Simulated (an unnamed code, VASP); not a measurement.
# One calculation of SnS, two programs

```
CELL_PARAMETERS angstrom
0.00000 2.90000 2.90000
2.90000 0.00000 2.90000
2.90000 2.90000 0.00000
ATOMIC_POSITIONS crystal
Sn 0.50000 0.50000 0.50000
S 0.00000 0.00000 0.00000
```

Measurements of this composition are mostly on another form, of space group No. 62.

Alike in both runs: task relaxation of cell and atoms; functional PBE; dispersion D3(BJ); k mesh 8 × 8 × 8; occupations gaussian, width 0.02 eV; no spin polarisation.

|  | VASP | unnamed code |
| --- | --- | --- |
| version | VASP 6.6.1 | unnamed code |
| potentials or method | VASP PAW PBE potentials, release 64 (Sn_d, S) | scalar-relativistic, plane waves, PAW |
| plane-wave cutoff (eV) | 600 | 420 |
| valence electrons in the cell | 20 | 20 |

The unnamed code gave:

| Item | Value |
| --- | --- |
| gap on the k mesh at the Fermi level, each at its own relaxed structure (eV) | 0.66 |
| relaxed volume (Å³/atom) | 23.99 |
| relaxed cell length with the largest relative difference (Å) | 4.079 |
| energy change over the relaxation (meV/atom) | -1 |

Question: What did VASP give for the same quantities?

Answer: gap on the k mesh at the Fermi level, each at its own relaxed structure (eV): 0.66; relaxed volume (Å³/atom): 23.98; relaxed cell length with the largest relative difference (Å): 4.078; energy change over the relaxation (meV/atom): -1.

The unnamed code warned: «relaxed_geometry_near_dispersion_switch».

Caveats: spin-orbit coupling is left out, which moves the levels of the heavy elements. A k mesh can miss the band edges.
